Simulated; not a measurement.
## HgF2 with sulfur replacing F: Gradients around a point defect

Defect: sulfur replacing F, cell charge -1, 24 atoms; a supercell of HgF2 (fluorite type, Fm-3m) built from an entry of the Crystallography Open Database (COD), with the ions relaxed around the defect (PBE).

```cif
data_Hg8SF15
_symmetry_space_group_name_H-M 'F-43m'
_symmetry_Int_Tables_number 216
_cell_length_a 11.0800
_cell_length_b 11.0800
_cell_length_c 11.0800
_cell_angle_alpha 90.000
_cell_angle_beta 90.000
_cell_angle_gamma 90.000
loop_
_atom_site_label
_atom_site_type_symbol
_atom_site_symmetry_multiplicity
_atom_site_Wyckoff_symbol
_atom_site_fract_x
_atom_site_fract_y
_atom_site_fract_z
Hg1 Hg 16 e 0.3739 0.1261 0.3739
Hg4 Hg 16 e 0.8753 0.8753 0.6247
S S 4 a 0.5000 0.0000 0.5000
F10 F 24 g 0.7500 0.0012 0.7500
F16 F 4 b 0.0000 0.5000 0.0000
F17 F 4 d 0.7500 0.7500 0.7500
F18 F 24 f 0.0000 0.7353 0.0000
F24 F 4 c 0.2500 0.2500 0.2500
```

One atom of each set is listed; the run and its k-mesh use a cell of 24 atoms with edges of 7.83, 7.83, 7.83 Å.

All values are calculated (DFT, PBE, plane waves and PAW, scalar-relativistic, 420 eV cutoff, Γ-centred 3×3×3 k-points, Fermi–Dirac smearing 0.01 eV, cell charge -1), not measured.

Conventions: |V_zz| ≥ |V_yy| ≥ |V_xx|, η = (V_xx − V_yy)/V_zz, C_Q = eQV_zz/h.

Moments used: Q(33S) = -69.40 mb; Q(201Hg) = 387.0 mb. A dash for C_Q marks nuclei without such a moment.

Task: What gradients do the nuclei at and around the defect feel?

Result: The run is not spin-polarised.

```
site  atoms alike  distance (Å)  to the next image (Å)  V_zz (10²¹ V/m²)     η  C_Q (MHz)
   S            1          0.00                   7.83              0.00     –          0
 Hg1            4          2.42                   6.02            -11.79  0.00       -110
 F18            6          2.93                   6.12              4.47  0.05          –
 F10            6          3.92                   3.92              1.29  0.47          –
 Hg4            4          4.59                   4.59              1.01  0.00       9.47
 F17            1          4.80                   4.80              0.00     –          –
 F24            1          4.80                   4.80              0.00     –          –
 F16            1          5.54                   5.54              0.00     –          –
```

In the pure host every site is cubic and has no gradient, so all of these come from the defect and its images.

The impurity has 4 Hg at 2.42 Å.

The defect repeats with the cell of 24 atoms, so it feels its images. F10, Hg4, F17, F24 and F16 lie about as near to a second image as to the first, so V_zz and η there (zeros too) aren't those beside a lone defect. The relaxation keeps the site symmetry -43m of the start, so the impurity can't leave its site; a start off the site could end lower. A uniform background compensates the cell's charge. Spin–orbit coupling is left out, which by the program's warning shifts gradients at and beside heavy atoms such as Hg by some per cent, and by up to a factor of two. The cell keeps the host's lattice, and with the defect in it the PBE pressure is 11 GPa (in a charged cell this depends on the convention for the mean potential).

The relaxation (4 steps) took 1.9 min of wall time (1.9 min of CPU time) and 0.79 GiB at its peak, on 1 thread of Arm Neoverse V1 (aarch64; 28 cores open to the job, memory cap 3.0 GiB, no GPU), a shared host with a load of 1.1 a core.
